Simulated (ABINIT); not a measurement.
# LaSb (Fm-3m) in ABINIT: a series of runs

Runs on LaSb. Level: PBEsol. Tasks: relaxation of cell and atoms, single point.

Program: ABINIT 10.8.3 (patched build). These are calculated values, not measurements. Logs are shortened: lines on timing, memory, paths and dates and some standing lists are left out, and cuts for length are marked. The log counts tension as positive stress, the text compression.

### Step 1. The crystal as given

The structure is cubic, space group Fm-3m (No. 225). Conventional cell: a = 6.490 Å, b = 6.490 Å, c = 6.490 Å, α = 90.00°, β = 90.00°, γ = 90.00°. Around La (site symmetry m-3m) lie 6 Sb at 3.25 Å. Around Sb (site symmetry m-3m) lie 6 La at 3.25 Å.

### Step 2. Relaxation of cell and atoms, PBEsol

The input, run.abi:

```
# Pseudopotentials
pp_dirpath "./"
pseudos "La.upf, Sb.upf"

# Structure
acell 4.5891230099 4.5891230099 4.5891230099 Angstrom
rprim
     0.0000000000     0.7071067812     0.7071067812
     0.7071067812     0.0000000000     0.7071067812
     0.7071067812     0.7071067812     0.0000000000
ntypat 2
znucl 57 51
natom 2
typat 1 2
chkprim 0
chksymtnons 0
tolsym 1.0e-6
xred
            0.0            0.0            0.0
            1/2            1/2            1/2

# Plane-wave basis
ecut 55.0
ecutsm 0.5

# k points
kptopt 1
ngkpt 5 5 5
nshiftk 1
shiftk 0.0 0.0 0.0

# Exchange and correlation
ixc -116133

# Bands and occupations
nband 20
occopt 3
tsmear 0.00183747

# SCF cycle
nstep 80
tolvrs 1.0e-12

# Output
iomode 3
prteig 0
prtebands 0
prtwf 0
prtden 0

# Relaxation
ionmov 2
optcell 2
ntime 50
tolmxf 2.0e-5
dilatmx 1.08
```

Potentials or basis: PseudoDojo NC SR PBEsol v0.4.1 standard.

On the command line:

```sh
$ mpirun --bind-to none -np 4 abinit run.abi > log 2>&1
```

run.abo:

```text
.Version 10.8.3 of ABINIT
 Symmetries : space group Fm -3 m (#225); Bravais cF (face-center cubic)
================================================================================
 Values of the parameters that define the memory need of the present run
     intxc =       0    ionmov =       2      iscf =       7    lmnmax =       8
     lnmax =       8     mgfft =      64  mpssoang =       4    mqgrid =    3001
     natom =       2  nloc_mem =       1    nspden =       1   nspinor =       1
    nsppol =       1      nsym =      48    n1xccc =    2501    ntypat =       2
    occopt =       3   xclevel =       2
       mpw =       11350          nfft =      262144          nkpt =          10
================================================================================
================================================================================

--------------------------------------------------------------------------------
------------- Echo of variables that govern the present computation ------------
--------------------------------------------------------------------------------
 -outvars: echo values of preprocessed input variables --------
            acell      8.6721856468E+00  8.6721856468E+00  8.6721856468E+00 Bohr
              amu      1.38905500E+02  1.21753000E+02
          chkprim           0
      chksymtnons           0
          dilatmx      1.08000000E+00
             ecut      5.50000000E+01 Hartree
           ecutsm      5.00000000E-01 Hartree
           ionmov           2
              ixc     -116133
         kptrlatt        5    0    0      0    5    0      0    0    5
          kptrlen      4.33609282E+01
            natom           2
            nband          20
            ngfft          64      64      64
             nkpt          10
            nstep          80
             nsym          48
            ntime          50
           ntypat           2
           occopt           3
          optcell           2
           prtden           0
        prtebands           0
           prteig           0
            prtwf           0
            rprim      0.0000000000E+00  7.0710678120E-01  7.0710678120E-01
                       7.0710678120E-01  0.0000000000E+00  7.0710678120E-01
                       7.0710678120E-01  7.0710678120E-01  0.0000000000E+00
          spgroup         225
           tolmxf      2.00000000E-05
           tolsym      1.00000000E-06
           tolvrs      1.00000000E-12
           tsmear      1.83747000E-03 Hartree
            typat      1  2
           xangst      0.0000000000E+00  0.0000000000E+00  0.0000000000E+00
                       3.2450000001E+00  3.2450000001E+00  3.2450000001E+00
            xcart      0.0000000000E+00  0.0000000000E+00  0.0000000000E+00
                       6.1321612787E+00  6.1321612787E+00  6.1321612787E+00
             xred      0.0000000000E+00  0.0000000000E+00  0.0000000000E+00
                       5.0000000000E-01  5.0000000000E-01  5.0000000000E-01
            znucl       57.00000   51.00000

================================================================================

 chkinp: Checking input parameters for consistency.

================================================================================
== DATASET  1 ==================================================================

--- !DatasetInfo
iteration_state: {dtset: 1, }
dimensions: {natom: 2, nkpt: 10, mband: 20, nsppol: 1, nspinor: 1, nspden: 1, mpw: 11350, }
cutoff_energies: {ecut:  55.0, pawecutdg:  -1.0, }
electrons: {nelect:   2.60000000E+01, charge:   0.00000000E+00, occopt:   3.00000000E+00, tsmear:   1.83747000E-03, }
meta: {optdriver: 0, ionmov: 2, optcell: 2, iscf: 7, paral_kgb: 0, }
...

 Real(R)+Recip(G) space primitive vectors, cartesian coordinates (Bohr,Bohr^-1):
 R(1)=  0.0000000  6.1321613  6.1321613  G(1)= -0.0815373  0.0815373  0.0815373
 R(2)=  6.1321613  0.0000000  6.1321613  G(2)=  0.0815373 -0.0815373  0.0815373
 R(3)=  6.1321613  6.1321613  0.0000000  G(3)=  0.0815373  0.0815373 -0.0815373
 Unit cell volume ucvol=  4.6118025E+02 bohr^3
 Angles (23,13,12)=  6.00000000E+01  6.00000000E+01  6.00000000E+01 degrees

 getcut: wavevector=  0.0000  0.0000  0.0000  ngfft=  64  64  64
         ecut(hartree)=     64.152   => boxcut(ratio)=   2.04683

--- Pseudopotential description ------------------------------------------------
- pspini: atom type   1  psp file is ./La.upf
  57.00000  11.00000  180301                  znucl, zion, pspdat
12 -116133 3 -1 1812                          pspcod,pspxc,lmax,lloc,mmax
     nproj     2     2     2     2

- pspini: atom type   2  psp file is ./Sb.upf
  51.00000  15.00000  180301                  znucl, zion, pspdat
12 -116133 2 -1 1434                          pspcod,pspxc,lmax,lloc,mmax
     nproj     2     2     2     0

   1.44148498E+03                                ecore*ucvol(ha*bohr**3)
--------------------------------------------------------------------------------

================================================================================

=== [ionmov= 2] Broyden-Fletcher-Goldfarb-Shanno method (forces)
================================================================================

--- Iteration: ( 1/50) Internal Cycle: (1/1)
--------------------------------------------------------------------------------

---SELF-CONSISTENT-FIELD CONVERGENCE--------------------------------------------

--- !BeginCycle
iteration_state: {dtset: 1, itime: 1, icycle: 1, }
solver: {iscf: 7, nstep: 80, nline: 4, wfoptalg: 0, }
tolerances: {tolvrs: 1.00E-12, }
...

     iter   Etot(hartree)      deltaE(h)  residm     vres2
 ETOT  1  -125.71683058820    -1.257E+02 8.980E-01 5.389E+01
 ETOT  2  -125.98336535174    -2.665E-01 1.057E-01 3.904E+00
 ETOT  3  -125.98566595308    -2.301E-03 9.658E-02 4.424E-01
 ETOT  4  -125.98661211421    -9.462E-04 3.847E-02 9.196E-01
 ETOT  5  -125.98696634955    -3.542E-04 2.533E-02 3.222E+00
 ETOT  6  -125.98705766668    -9.132E-05 1.551E-02 4.964E+00
 ETOT  7  -125.98712242771    -6.476E-05 1.102E-02 4.852E+00
 ETOT  8  -125.98715479065    -3.236E-05 1.805E-02 4.606E+00
 ETOT  9  -125.98718394745    -2.916E-05 1.034E-02 4.257E+00
 ETOT 10  -125.98727396891    -9.002E-05 1.306E-02 2.370E+00
[... 35 lines left out ...]
 ETOT 46  -125.98738333690     7.589E-12 1.647E-03 4.034E-10
 ETOT 47  -125.98738333690    -4.675E-12 1.130E-03 4.863E-10
 ETOT 48  -125.98738333689     9.976E-12 1.111E-03 4.663E-11
 ETOT 49  -125.98738333689    -1.648E-12 5.199E-04 5.200E-11
 ETOT 50  -125.98738333690    -1.053E-11 6.666E-04 2.868E-11
 ETOT 51  -125.98738333689     1.602E-11 2.592E-04 2.279E-11
 ETOT 52  -125.98738333690    -1.135E-11 5.384E-04 4.768E-12
 ETOT 53  -125.98738333690     2.402E-12 1.627E-04 1.130E-12
 ETOT 54  -125.98738333689     1.137E-12 6.163E-04 3.600E-12
 ETOT 55  -125.98738333689     7.560E-12 1.120E-04 2.156E-13

 At SCF step   55       vres2   =  2.16E-13 < tolvrs=  1.00E-12 =>converged.
[... 357 lines left out ...]
etotal    :  -1.25987515E+02
entropy   :   0.00000000E+00
fermie    :   2.40710413E-01
cartesian_stress_tensor: # hartree/bohr^3
- [  9.27324996E-09,   0.00000000E+00,   0.00000000E+00, ]
- [  0.00000000E+00,   9.27324996E-09,   0.00000000E+00, ]
- [  0.00000000E+00,   0.00000000E+00,   9.27324997E-09, ]
pressure_GPa:  -2.7283E-04
xred      :
- [  0.0000E+00,   0.0000E+00,   0.0000E+00, La]
- [  5.0000E-01,   5.0000E-01,   5.0000E-01, Sb]
cartesian_forces: # hartree/bohr
- [ -0.00000000E+00,  -0.00000000E+00,  -0.00000000E+00, ]
- [ -0.00000000E+00,  -0.00000000E+00,  -0.00000000E+00, ]
force_length_stats: {min:   0.00000000E+00, max:   0.00000000E+00, mean:   0.00000000E+00, }
...

 Integrated electronic density in atomic spheres:
 ------------------------------------------------
 Atom  Sphere_radius  Integrated_density
    1        2.00000          6.04197337
    2        2.00000         11.26719414

---OUTPUT-----------------------------------------------------------------------

 Cartesian coordinates (xcart) [bohr]
  0.00000000000000E+00  0.00000000000000E+00  0.00000000000000E+00
  6.09634699030820E+00  6.09634699030820E+00  6.09634699030820E+00
 Reduced coordinates (xred)
  0.00000000000000E+00  0.00000000000000E+00  0.00000000000000E+00
  5.00000000000000E-01  5.00000000000000E-01  5.00000000000000E-01
 Cartesian forces (fcart) [Ha/bohr]; max,rms= 0.00000E+00 0.00000E+00 (free atoms)
 -0.00000000000000E+00 -0.00000000000000E+00 -0.00000000000000E+00
 -0.00000000000000E+00 -0.00000000000000E+00 -0.00000000000000E+00
 Gradient of E wrt nuclear positions in reduced coordinates (gred)
  0.00000000000000E+00  0.00000000000000E+00  0.00000000000000E+00
  0.00000000000000E+00  0.00000000000000E+00  0.00000000000000E+00
 Scale of Primitive Cell (acell) [bohr]
  8.62153659462625E+00  8.62153659462625E+00  8.62153659462625E+00
 Real space primitive translations (rprimd) [bohr]
  0.00000000000000E+00  6.09634699030820E+00  6.09634699030820E+00
  6.09634699030820E+00  0.00000000000000E+00  6.09634699030820E+00
  6.09634699030820E+00  6.09634699030820E+00  0.00000000000000E+00
 Unitary Cell Volume (ucvol) [Bohr^3]=  4.53146917366674E+02
 Angles (23,13,12)= [degrees]
  6.00000000000000E+01  6.00000000000000E+01  6.00000000000000E+01
 Lengths [Bohr]
  8.62153659462625E+00  8.62153659462625E+00  8.62153659462625E+00
 Stress tensor in cartesian coordinates (strten) [Ha/bohr^3]
  9.27324996218698E-09  0.00000000000000E+00  0.00000000000000E+00
  0.00000000000000E+00  9.27324996392170E-09  0.00000000000000E+00
  0.00000000000000E+00  0.00000000000000E+00  9.27324996565643E-09
 Total energy (etotal) [Ha]= -1.25987515074039E+02

 Difference of energy with previous step (new-old):
           Absolute (Ha)=-3.58720E-08
           Relative     =-2.84727E-10

 At Broyd/MD step   4, gradients are converged :
  max grad (force/stress) = 9.2732E-07 < tolmxf= 2.0000E-05 ha/bohr (free atoms)

================================================================================

 ----iterations are completed or convergence reached----

 Mean square residual over all n,k,spin=   14.155E-09; max=  19.770E-07
 reduced coordinates (array xred) for    2 atoms
       0.000000000000      0.000000000000      0.000000000000
       0.500000000000      0.500000000000      0.500000000000
 rms dE/dt=  0.0000E+00; max dE/dt=  0.0000E+00; dE/dt below (all hartree)
    1       0.000000000000      0.000000000000      0.000000000000
    2       0.000000000000      0.000000000000      0.000000000000

 cartesian coordinates (angstrom) at end:
    1      0.00000000000000     0.00000000000000     0.00000000000000
    2      3.22604789483960     3.22604789483960     3.22604789483960

 cartesian forces (hartree/bohr) at end:
    1     -0.00000000000000    -0.00000000000000    -0.00000000000000
    2     -0.00000000000000    -0.00000000000000    -0.00000000000000
 frms,max,avg= 0.0000000E+00 0.0000000E+00   0.000E+00  0.000E+00  0.000E+00 h/b

 cartesian forces (eV/Angstrom) at end:
    1     -0.00000000000000    -0.00000000000000    -0.00000000000000
    2     -0.00000000000000    -0.00000000000000    -0.00000000000000
 frms,max,avg= 0.0000000E+00 0.0000000E+00   0.000E+00  0.000E+00  0.000E+00 e/A
 length scales=  8.621536594626  8.621536594626  8.621536594626 bohr
              =  4.562320685747  4.562320685747  4.562320685747 angstroms
 Fermi (or HOMO) energy (hartree) =   0.24071   Average Vxc (hartree)=  -0.36989
 Eigenvalues (hartree) for nkpt=  10  k points:
 kpt#   1, nband= 20, wtk=  0.00800, kpt=  0.0000  0.0000  0.0000 (reduced coord)
  -0.94588   -0.77152   -0.77152   -0.77040   -0.77040   -0.77040   -0.34343   -0.34343
  -0.34343   -0.08535    0.25417    0.25417    0.25417    0.29245    0.29245    0.29245
   0.31919    0.31984    0.31984    0.33384
      occupation numbers for kpt#   1
   2.00000    2.00000    2.00000    2.00000    2.00000    2.00000    2.00000    2.00000
   2.00000    2.00000    0.00131    0.00131    0.00131    0.00000    0.00000    0.00000
   0.00000    0.00000    0.00000    0.00000
 prteigrs : prtvol=0 or 1, do not print more k-points.

--- !EnergyTerms
iteration_state     : {dtset: 1, itime: 4, icycle: 1, }
comment             : Components of total free energy in Hartree
kinetic             :  6.15934454642849E+01
hartree             :  2.79373381375914E+01
xc                  : -3.08625799331444E+01
Ewald energy        : -7.98008271484829E+01
psp_core            :  3.18105436154788E+00
local_psp           : -9.26988944525202E+01
non_local_psp       : -1.53367779337450E+01
internal            : -1.25987241504468E+02
'-kT*entropy'       : -2.73569570686739E-04
total_energy        : -1.25987515074039E+02
total_energy_eV     : -3.42829493485103E+03
band_energy         : -1.06497303426211E+01
...

 Cartesian components of stress tensor (hartree/bohr^3)
  sigma(1 1)=  9.27324996E-09  sigma(3 2)=  0.00000000E+00
  sigma(2 2)=  9.27324996E-09  sigma(3 1)=  0.00000000E+00
  sigma(3 3)=  9.27324997E-09  sigma(2 1)=  0.00000000E+00

-Cartesian components of stress tensor (GPa)         [Pressure= -2.7283E-04 GPa]
- sigma(1 1)=  2.72828433E-04  sigma(3 2)=  0.00000000E+00
- sigma(2 2)=  2.72828433E-04  sigma(3 1)=  0.00000000E+00
- sigma(3 3)=  2.72828433E-04  sigma(2 1)=  0.00000000E+00

== END DATASET(S) ==============================================================
================================================================================

 -outvars: echo values of variables after computation  --------
            acell      8.6215365946E+00  8.6215365946E+00  8.6215365946E+00 Bohr
           etotal     -1.2598751507E+02
            fcart     -0.0000000000E+00 -0.0000000000E+00 -0.0000000000E+00
                      -0.0000000000E+00 -0.0000000000E+00 -0.0000000000E+00
            rprim      0.0000000000E+00  7.0710678119E-01  7.0710678119E-01
                       7.0710678119E-01  0.0000000000E+00  7.0710678119E-01
                       7.0710678119E-01  7.0710678119E-01  0.0000000000E+00
           strten      9.2732499622E-09  9.2732499639E-09  9.2732499657E-09
                       0.0000000000E+00  0.0000000000E+00  0.0000000000E+00
           xangst      0.0000000000E+00  0.0000000000E+00  0.0000000000E+00
                       3.2260478948E+00  3.2260478948E+00  3.2260478948E+00
             xred      0.0000000000E+00  0.0000000000E+00  0.0000000000E+00
                       5.0000000000E-01  5.0000000000E-01  5.0000000000E-01
 Calculation completed.
```

Run time: 7.4 min. Hardware: 4 MPI ranks of Intel Xeon Platinum 8259CL at 2.50GHz (Skylake/Cascade Lake), shared host; peak memory 0.6 GiB.

Results:

```
Free energy                            : -3428.2949 eV
Relaxed volume                         : 33.57 Å³/atom
Relaxed cell                           : a = 4.562 Å, b = 4.562 Å, c = 4.562 Å, α = 60.00°, β = 60.00°, γ = 60.00°
Space group after relaxing (to 0.05 Å) : Fm-3m (No. 225)
Energy gained by relaxing              : 1.8 meV/atom
Ionic steps                            : 4
Pressure after relaxing                : 0.0 GPa
Band gap on the k mesh                 : none (metal or under the smearing width)
```

The path:
| step | energy change (eV) | largest force (eV/Å) | pressure (GPa) | volume (Å³) |
| --- | --- | --- | --- | --- |
| 1 | 0.0000 | 0.0000 | -0.95 | 68.34 |
| 2 | -0.0011 | 0.0000 | -0.80 | 68.14 |
| 3 | -0.0036 | 0.0000 | 0.02 | 67.13 |
| 4 | -0.0036 | 0.0000 | 0.00 | 67.15 |

Final structure:
```
La Sb
1.0
     0.00000    3.22605    3.22605
     3.22605    0.00000    3.22605
     3.22605    3.22605    0.00000
La Sb
1 1
Cartesian
  0.0000 0.0000 0.0000
  3.2260 3.2260 3.2260
```

Spin-orbit coupling is left out, which matters for the levels of La, Sb.

### Step 3. Single point, PBEsol (cell relaxed)

The input, run.abi:

```
# Pseudopotentials
pp_dirpath "./"
pseudos "La.upf, Sb.upf"

# Structure
acell 3*1.0
rprim
     0.0000000000     6.0963469959     6.0963469959
     6.0963469959     0.0000000000     6.0963469959
     6.0963469959     6.0963469959     0.0000000000
ntypat 2
znucl 57 51
natom 2
typat 1 2
xred
     0.0000000000     0.0000000000     0.0000000000
     0.5000000000     0.5000000000     0.5000000000
chkprim 0
chksymtnons 0
tolsym 1.0e-6

# Plane-wave basis
ecut 55.0

# k points
kptopt 1
ngkpt 5 5 5
nshiftk 1
shiftk 0.0 0.0 0.0

# Exchange and correlation
ixc -116133

# Bands and occupations
nband 20
occopt 3
tsmear 0.05 eV

# SCF cycle
nstep 100
tolvrs 1.0e-10

# Output
iomode 3
prtwf 0
prtden 0
prteig 0
prtebands 0
enunit 2
```

Potentials or basis: PseudoDojo NC SR PBEsol v0.4.1 standard.

On the command line:

```sh
$ mpirun --bind-to none -np 4 abinit run.abi > log 2>&1
```

It took 1.8 min on 4 MPI ranks of Intel Xeon Platinum 8259CL at 2.50GHz (Skylake/Cascade Lake), shared host; peak memory 0.52 GiB.

It converged, with:

- Free energy: -3428.2949 eV
- Pressure: 0.0 GPa
- Band gap on the k mesh: none (metal or under the smearing width)
- Valence electrons inside the program's atomic spheres: La 6.04; Sb 11.26

Levels at points of the mesh, in eV from the Fermi level:
```
           k point  band 9  band 10  band 11  band 12  band 13  band 14  band 15  band 16  band 17  band 18
(0.00, 0.00, 0.00)  -15.90    -8.87     0.37     0.37     0.37     1.41     1.41     1.41     2.14     2.15
```

Spin-orbit coupling is left out, which matters for the levels of La, Sb.

### Step 4. Single point, PBEsol

The input, run.abi:

```
# Pseudopotentials
pp_dirpath "./"
pseudos "La.GGA_PBE-JTH.xml, Sb.GGA_PBE-JTH.xml"

# Structure
acell 3*1.0 Angstrom
rprim
     0.0000000000     3.2450000000     3.2450000000
     3.2450000000     0.0000000000     3.2450000000
     3.2450000000     3.2450000000     0.0000000000
ntypat 2
znucl 57 51
natom 2
typat 1 2
xred
     0.0000000000     0.0000000000     0.0000000000
     0.5000000000     0.5000000000     0.5000000000

# Plane-wave basis
ecut 408.170794 eV
pawecutdg 30.0
pawxcdev 0

# k points
kptopt 1
ngkpt 5 5 5
nshiftk 1
shiftk 0.0 0.0 0.0

# Exchange and correlation
ixc -116133

# Bands and occupations
nband 20
occopt 3
tsmear 0.00183747

# SCF cycle
nstep 100
tolvrs 1.0e-9

# Output
iomode 3
prtwf 0
prteig 0
prtebands 0
prtden 1
prtvha 1
prtvclmb 1
prtpot 1
```

Potentials or basis: JTH PAW PBE v2.0.

On the command line:

```sh
$ mpirun --bind-to none -np 4 abinit run.abi > log 2>&1
```

It took 9.3 s on 4 MPI ranks of Intel Xeon Platinum 8375C at 2.90GHz (Ice Lake), shared host; peak memory 0.4 GiB.

Results (log left out):

```
Free energy                                           : -3121.9699 eV
Band gap on the k mesh                                : none (metal or under the smearing width)
Valence electrons inside the program's atomic spheres : La 7.86; Sb 12.60
```

Levels at points of the mesh, in eV from the Fermi level:
```csv
k point,band 9,band 10,band 11,band 12,band 13,band 14,band 15,band 16,band 17,band 18
"(0.00, 0.00, 0.00)",-15.96,-8.84,0.36,0.36,0.36,1.39,1.39,1.39,2.12,2.12
```

Caveat: the cutoff is too short for stress, so the log's stress isn't used; the PAW data sets were made with another functional, which shifts forces and pressure a little. Spin-orbit coupling is left out, which matters for the levels of La, Sb.

(Part 1 of 2 ends here.)
